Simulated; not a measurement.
Runs of the program on AgI. Symmetry: Fm-3m, No. 225, cubic system. The conventional cell has a = 6.169 Å, b = 6.169 Å, c = 6.169 Å, α = 90.00°, β = 90.00°, γ = 90.00°. Around I (site symmetry m-3m) lie 6 Ag at 3.08 Å. Ag (site symmetry m-3m) is surrounded by 6 I at 3.08 Å. Measurements of this composition are mostly on another form, of space group No. 229.

```csv
task,level,potentials or basis,spin,cell,k mesh,cutoff (eV),smearing,sphere radius (all atoms),basis error allowed,other keys,mesh quality,gap on the mesh (eV),pressure (GPa)
single point,PBE,"all-electron LAPW, scalar-relativistic",off,as given,6 × 6 × 6,180,fermi-dirac 0.03 eV,-,0.002 eV/atom,-,not flagged,0.74,-0.1
elastic constants,r2SCAN+D4,"all-electron LAPW, scalar-relativistic",off,as given,6 × 6 × 6,238,fixed,1.496 Å,0.0005 eV/atom,hamiltonian.pseudopotentials.lapw.muffin_tin_radii = 1.496,not flagged,(a),(c)
single point,PBE,"all-electron LAPW, scalar-relativistic",off,as given,8 × 8 × 8,196,fermi-dirac 0.05 eV,-,0.001 eV/atom,-,not flagged,0.74,-0.2
single point,PBE0+D3(BJ)+ATM,all-electron PAW datasets made for the crystal,off,as given,4 × 4 × 4,290,gaussian 0.01 eV,-,-,-,coarse,2.57,-2.2
single point,PBE,"all-electron LAPW, scalar-relativistic",off,"atoms moved at random, drawn with an rms of 0.05 Å",8 × 8 × 8,207,fermi-dirac 0.05 eV,-,0.001 eV/atom,-,not flagged,0.74,-0.1
density of states,revPBE+D4,all-electron PAW datasets made for the crystal,off,volume scaled by 0.8,8 × 8 × 8,260,fixed,-,-,-,not flagged,0.16,9.7
relaxation of the atoms,LDA,"all-electron LAPW, scalar-relativistic","non-collinear, ferromagnetic start",atoms relaxed from: cell strained at random at fixed volume,6 × 6 × 6,-,fermi-dirac 0.1 eV,-,0.0005 eV/atom,-,not flagged,-,-5.2
single point,PBE,"all-electron LAPW, scalar-relativistic",off,as given,4 × 4 × 4,180,fermi-dirac 0.04 eV,-,0.002 eV/atom,-,coarse,0.72,(b)
```

Task: Estimate the missing entries.

Result: (a) 1.26; (b) 0.2; (c) -1.5.

Caveats: some runs use coarse meshes; spin-orbit coupling is left out, which moves the levels of the heavy elements (some runs); the program warned that the printed levels may be off, so bands, gaps and densities of states are rough (some runs); the relaxation stopped at its first step, so nothing moved (some runs); the starting moments weren't kept (some runs).

A k mesh can miss the band edges, and the runs leave out spin-orbit coupling on Ag, I.

The runs don't all hold the same shells in valence.

Run times: 8 timed runs behind this (inputs of 2 atoms) took 2.4 s to 2.7 min of wall time each (median 25 s), on one thread of various AMD EPYC and Intel Xeon processors. Among them: PBE single point (4 runs), 2.4 to 45 s each; r2SCAN+D4 elastic-constant run, 59 s; LDA relaxation, 2.7 min. Launch command: `dft run input.yaml --threads 1 --pin off --max-ram 2560MiB --backend cpu --events-out ev --progress --plain --runs-dir out`. Each time covers all that its run computed. The hosts were shared with other jobs. The program was a development build.
